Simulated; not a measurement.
Crystal: KMgH3.

```
K Mg H
1.0
     4.02500    0.00000    0.00000
     0.00000    4.02500    0.00000
     0.00000    0.00000    4.02500
K Mg H
1 1 3
Direct
  0.00000 0.00000 0.00000
  0.50000 0.50000 0.50000
  0.50000 0.50000 0.00000
  0.50000 0.00000 0.50000
  0.00000 0.50000 0.50000
```

| Item | Value |
| --- | --- |
| Program | unnamed code |
| Task | single point |
| Functional | PBE |
| Potentials or basis | built-in PAW |
| Cutoff | 420 eV (not typed: the program's choice for these potentials) |
| k mesh | 7 × 7 × 7 |
| Occupations | fermi-dirac, width 0.05 eV |
| Spin | no spin polarisation |

On this cell: pressure 0.0 GPa; largest force zero by symmetry; band gap on the k mesh 2.84 eV, indirect (least direct gap 4.79 eV).

The same run follows on a disturbed copy (atoms moved at random, drawn with an rms of 0.05 Å):

```
K Mg H
1.0
     4.02500    0.00000    0.00000
     0.00000    4.02500    0.00000
     0.00000    0.00000    4.02500
K Mg H
1 1 3
Direct
  0.00540 0.00243 0.00248
  0.48374 0.48589 0.49504
  0.49795 0.49002 0.99658
  0.50419 0.99829 0.51021
  0.99449 0.50041 0.49049
```

Task: What changes?

Result: The energy moves by +4.1 meV/atom; pressure 0.1 GPa; largest force 0.348 eV/Å; band gap on the k mesh 2.83 eV, indirect (least direct gap 4.77 eV).

Forces in eV/Å, atoms in the order of the input:
```
K   -0.128 -0.097 -0.050
Mg   0.262  0.219  0.068
H   -0.035  0.031  0.025
H   -0.073 -0.120 -0.082
H   -0.026 -0.033  0.039
```

Caveats: odd divisions of the mesh miss points on the zone boundary, where band edges often lie, so the gap on the mesh can be too wide.

A k mesh can miss the band edges.

Time and hardware: of two timed runs behind this (PBE single point; inputs of 5 atoms), the shorter needed 1.7 s of wall time and the longer 13 s, on 2 threads of Arm Neoverse N1. Launch command: `dft run input.yaml --threads 2 --pin off --max-ram 5120MiB --backend cpu --events-out ev --progress --plain --runs-dir out`. The hosts were shared with other jobs. The program was a development build.
